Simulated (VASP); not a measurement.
**LiMnO2 under changes of volume**

One of the cells (9.368 Å³/atom); the others are scaled copies at fixed shape and fractional positions:

```
Mn O Li
1.0
     2.73839   -1.41424    0.00000
     2.73839    1.41424    0.00000
    -2.38337    0.00000    4.83809
Mn O Li
1 2 1
Direct
  0.00000 0.00000 0.00000
  0.27363 0.27363 0.76623
  0.72637 0.72637 0.23377
  0.50000 0.50000 0.50000
```

The cell comes from a database or a generator and needn't be the stable form of this composition.

- Program: VASP 6.6.1
- Functional: PBE
- Potentials or basis: VASP PAW PBE potentials, release 64 (Mn_pv, O, Li_sv)
- Cutoff: 520 eV
- k mesh: 11 × 11 × 6
- Occupations: fermi-dirac, width 0.05 eV
- Spin: collinear spin, ferromagnetic start
- Starting moments: [4.0, 0.0, 0.0, 0.0] μB

```csv
volume (Å³/atom),energy over the lowest point (meV/atom),gap on the mesh (eV),largest force (eV/Å)
8.634,42.27,0.04,0.932
8.817,24.55,0.15,0.663
9.001,11.94,0.25,0.418
9.368,?,?,?
9.552,0.00,0.51,0.238
9.736,3.25,0.59,0.409
```

What does the run at 9.368 Å³/atom give?

Energy over the lowest point 0.11 meV/atom; gap on the mesh 0.43 eV; largest force 0.087 eV/Å.

Worked out: A Birch-Murnaghan fit of order 3 (a polynomial in V^(-2/3)) to the other rows has its minimum at 9.47 Å³/atom with B0 = V·E''(V) = 158 GPa and B' = 4.6 at fixed shape and positions, which overstates the stiffness. It gives 0.12 meV/atom at 9.368 Å³/atom, against the run's 0.11.

Energies are extrapolated to zero smearing.

Caveats: the cutoff is under 1.25 times the usual one of these potentials, so pressure, stress and relaxed cells hold a basis-set (Pulay) error; an odd mesh through Γ misses points on the zone boundary, where band edges often lie; a cell with one magnetic atom can't hold antiferromagnetic order, which such compounds often take.

Run times: 6 timed runs behind this (PBE equation of state; inputs of 4 atoms) took 3.9 to 5.1 min of wall time each (median 4.3 min), on one MPI rank of Intel Xeon Platinum 8488C (Sapphire Rapids). Launch command: `mpirun -np 1 vasp_std > vasp.out`. The hosts were shared with other jobs, which can slow a run.
